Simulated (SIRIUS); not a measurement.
Here is a SIRIUS 7.10.0 calculation.

sirius.json

```json
{
  "control": {
    "processing_unit": "cpu",
    "verbosity": 2,
    "num_bands_to_print": 24,
    "print_forces": true,
    "print_stress": true
  },
  "parameters": {
    "electronic_structure_method": "pseudopotential",
    "xc_functionals": ["XC_GGA_X_PBE", "XC_GGA_C_PBE"],
    "gk_cutoff": 9.2,
    "pw_cutoff": 18.4,
    "ngridk": [8, 8, 8],
    "shiftk": [0, 0, 0],
    "smearing": "fermi_dirac",
    "smearing_width": 0.0018374661,
    "num_bands": 24,
    "num_mag_dims": 0,
    "num_dft_iter": 100,
    "energy_tol": 1e-08,
    "density_tol": 1e-06
  },
  "iterative_solver": {
    "type": "davidson",
    "min_tolerance": 1e-10
  },
  "mixer": {
    "type": "anderson",
    "beta": 0.7,
    "max_history": 8
  },
  "settings": {
    "tol_ne": 1e-10
  },
  "unit_cell": {
    "lattice_vectors": [
      [6.149168809532, 0.0, 0.0],
      [0.0, 6.149168809532, 0.0],
      [0.0, 0.0, 6.149168809532]
    ],
    "atom_coordinate_units": "lattice",
    "atom_types": ["Au", "Ti"],
    "atom_files": {
      "Au": "Au.json",
      "Ti": "Ti.json"
    },
    "atoms": {
      "Au": [
        [0.0, 0.0, 0.0]
      ],
      "Ti": [
        [0.5, 0.5, 0.5]
      ]
    }
  }
}
```

Potentials or basis: PseudoDojo 0.4.1 PBE standard (scalar relativistic).

Launch:

```console
$ upf_to_json Au.upf
$ upf_to_json Ti.upf
$ OMP_NUM_THREADS=1 sirius.scf --input=sirius.json --output=out.json --task=0
```

Question: Estimate the band gap on the k mesh.

Answer: None (metal or under the smearing width).

Question: What does it give for the pressure?

Answer: 1.1 GPa.

The run has no spin-orbit coupling, so splittings on Au are missing.

The PBE single point behind this (2 atoms in its input) took 59 s on one thread of Arm Neoverse V2. The host was shared with other jobs.
